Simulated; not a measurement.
**Cu$_{3}$Sn: energy along a strain**

Cu$_{3}$Sn, P6_3/mmc, a = 5.454 Å, c = 4.292 Å. The structure is a Materials Project entry; whether it is the stable form wasn't checked. The program: PBEsol, PAW, 420 eV, Γ-centred 12×12×10 mesh on 8 atoms, Gaussian smearing 0.15 eV; no spin polarisation. Cell vectors (Å): 5.454 0.000 0.000; -2.727 4.723 0.000; 0.000 0.000 4.292. The cell is strained by x per cent times the pattern (0 0 0 0 1 0) in the order xx yy zz yz xz xy (engineering shears), with fractional coordinates held. y is the free energy over the start, V0 = 13.821 Å³/atom. Symmetry makes y even in x.

```tsv
x (%)	y (meV/atom)
-2.00	1.02
-1.00	?
0.00	0.00
0.50	0.06
0.75	0.14
1.25	0.40
1.50	0.58
1.75	0.78
```

Q: Fit y = c2 x² + c4 x⁴ to the other rows, get the stiffness along the pattern, and predict the missing energy.

A: Least squares on the rows shown. y = 0.2566 x² − 0.0003986 x⁴. The clamped-ion stiffness p·C·p = 2 × 2.566 eV × 160.2 / 13.821 Å³ = 59 GPa, which is C55 in these axes. At x = -1.00 the fit asked for gives 0.26 meV/atom. The run gave 0.26 meV/atom, the same to the digits shown.

The energy rises almost purely quadratically, so Cu$_{3}$Sn is in the harmonic regime over this strain range. The quartic term contributes less than the rounding of the energies, and its negative sign is therefore no evidence of softening at larger shear. The agreement at the withheld point mainly confirms the harmonic term.

The pattern tilts the c axis relative to the close-packed layers, and hexagonal symmetry makes C55 equal to C44. The restoring force probably comes from stretching and compressing Cu–Cu and Cu–Sn contacts between layers, in a metal whose largely filled Cu d shell adds little directional bonding. Symmetry also lets the Cu atoms shift along c in linear response to this shear, tilting the Cu triangles, while the Sn atoms have no such freedom. Relaxing them can only lower the stiffness, so 59 GPa is an upper bound on the relaxed-ion value within the same functional. The positive curvature shows resistance to this one shear, not elastic stability against every strain.

Cost: 8 of the runs behind this (PBEsol single point; inputs of 8 atoms) needed 12 to 48 s of wall time each (median 38 s), on 2 threads of AMD EPYC 9R45 (Zen 5). Launch command: `dft run input.yaml --threads 2 --pin off --max-ram 5120MiB --backend cpu --events-out ev --progress --plain --runs-dir out`. The hosts were shared, so the times are rough. The program was a development build.
